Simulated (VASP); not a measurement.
# BeSe: single point with PBEsol

The system is BeSe.

```
CELL_PARAMETERS angstrom
0.00000 2.48325 2.48325
2.48325 0.00000 2.48325
2.48325 2.48325 0.00000
ATOMIC_POSITIONS crystal
Se 0.75000 0.75000 0.75000
Be 0.00000 0.00000 0.00000
```

- Program: VASP 6.6.1
- Task: single point
- Functional: PBEsol
- Potentials or basis: VASP PAW PBE potentials, release 64 (Se, Be)
- Cutoff: 520 eV
- k mesh: 14 × 14 × 14
- Occupations: fermi-dirac, width 0.02 eV
- Spin: no spin polarisation
- Dipole correction: no
- Further INCAR settings: ALGO = Normal; EDIFF = 1e-06; NBANDS = 11

```yaml
Pressure: 9.7 GPa
Band_gap_on_the_k_mesh: 2.22 eV, indirect (least direct gap 4.92 eV)
```

Levels at points of the mesh, in eV from the valence-band top:
| k point | band 1 | band 2 | band 3 | band 4 | band 5 | band 6 | band 7 | band 8 |
| --- | --- | --- | --- | --- | --- | --- | --- | --- |
| (0.00, 0.00, 0.00) | -14.57 | 0.00 | 0.00 | 0.00 | 4.94 | 4.94 | 4.94 | 5.03 |
| (0.50, 0.00, 0.00) | -12.93 | -6.48 | -1.25 | -1.25 | 4.63 | 5.90 | 5.90 | 10.06 |
| (0.50, 0.50, 0.00) | -12.36 | -5.69 | -3.08 | -3.08 | 2.22 | 4.03 | 12.56 | 12.56 |

Wall time 19 s on 1 thread of AMD EPYC 9R45 96-Core Processor (Zen 5) (shared host), peak memory 0.15 GiB.

Caveat: the PAW data sets were made with another functional, which shifts forces and pressure a little. A k mesh can miss the band edges.
